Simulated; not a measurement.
**An input for YbAs**

The cell (2 atoms) is YbAs as an experimental structure (space group Fm-3m). Source: COD entry 9008770; the sample's temperature and pressure aren't taken into account, and it need not be the stable phase.

Computed with DFT, PBE, PAW, plane waves, scalar-relativistic in a development build ahead of 0.2.0.

```yaml
crystal:
  lattice:
    - [0.0, 2.849, 2.849]
    - [2.849, 0.0, 2.849]
    - [2.849, 2.849, 0.0]
  atoms:
    - { symbol: Yb, position: [0.0, 0.0, 0.0] }
    - { symbol: As, position: [0.5, 0.5, 0.5] }
hamiltonian:
  xc: pbe
  pseudopotentials: { kind: paw }
basis:
  ecutwfc: 420
kpoints:
  mp_grid: { grid: [7, 7, 7] }
scf:
  occupations: { method: gaussian, width: 0.05 }
  lower_state_search: "off"
  algorithm: density_mixing
  max_iter: 100
  mixing: { algorithm: broyden, ndim: 8, beta: 2.0 }
output:
  forces: true
  stress: true
```

Spin–orbit coupling is left out, so orbital moments of the f shell are missing. A semilocal functional without U tends to delocalise d and f electrons. Spin is off, though the compound may be magnetic.

The run was started with:
```sh
dft run input.yaml --threads 2 --pin off --max-ram 5120MiB --backend cpu --events-out ev --progress --plain --runs-dir out
```

Machine: 2 threads of Arm Neoverse V2, with other jobs on the host.

Problem. Does the program run this input?

Solution. No, it refuses it: invalid value for `scf.mixing.beta`: must be finite and in (0, 1]; got 2

Problem. What has to change?

Solution. The setting at fault is “Broyden, β 2.0, history 8”: with the default settings (MSR1 mixing, preconditioner Kerker) the same cell converges in 8 iterations, with no gap on the k-mesh. Changes that cure it: β lowered to 0.5 (14 iterations).
